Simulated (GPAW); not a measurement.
Crystal: Ag.

```
Ag
1.0
     2.93000    0.00000    0.00000
    -1.46500    2.53745    0.00000
     0.00000    0.00000    4.79000
Ag
2
Cartesian
  1.4650 0.8458 3.5925
  0.0000 1.6916 1.1975
```

This isn't the form of Ag at room conditions, which is fcc.

| Quantity | Value |
| --- | --- |
| Program | GPAW 26.7.0 |
| Task | relaxation of cell and atoms |
| Functional | PBEsol |
| Dispersion | D3 |
| Potentials or basis | PAW data sets generated in the run's folder for this functional |
| Cutoff | 600 eV |
| Basis | pw |
| k mesh | 8 × 8 × 4 |
| Occupations | fermi-dirac, width 0.05 eV |
| Spin | no spin polarisation |

At the start: pressure -9.4 GPa; volume 17.81 Å³/atom.

Task: How do energy, volume and symmetry change on relaxing?

Result: Over 9 steps the energy falls by 55.5 meV/atom and the volume is 16.14 Å³/atom (-9.4 %); space group P6_3/mmc (No. 194, to 0.05 Å).

Step by step:
| step | energy change (eV) | largest force (eV/Å) | pressure (GPa) | volume (Å³) |
| --- | --- | --- | --- | --- |
| 1 | 0.0000 | 0.0000 | -9.44 | 35.61 |
| 2 | -0.0428 | 0.0000 | -7.75 | 34.82 |
| 3 | -0.1052 | 0.0000 | 2.35 | 31.75 |
| 4 | -0.1092 | 0.0000 | -0.28 | 32.38 |
| 5 | -0.1093 | 0.0000 | 0.00 | 32.31 |
| 6 | -0.1094 | 0.0000 | 0.21 | 32.26 |
| 7 | -0.1098 | 0.0000 | 0.38 | 32.21 |
| 8 | -0.1104 | 0.0000 | 0.33 | 32.23 |
| 9 | -0.1111 | 0.0001 | 0.13 | 32.28 |

Final structure:
```yaml
crystal:
  lattice:
    - [2.86136, 0.00000, 0.00000]
    - [-1.43068, 2.47801, 0.00000]
    - [0.00000, 0.00000, 4.55286]
  atoms:
    - { symbol: Ag, position: [0.66667, 0.33333, 0.75000] }
    - { symbol: Ag, position: [0.33333, 0.66667, 0.25000] }
```

Caveat: the real-space grid changes only in steps as the cell moves; pairwise dispersion overbinds metals, which lowers pressure and volume.

The PBEsol+D3 cell relaxation behind this (2 atoms in its input) took 2 min on one thread of Intel Xeon Platinum 8559C (Emerald Rapids). The host was shared, so the time is rough.
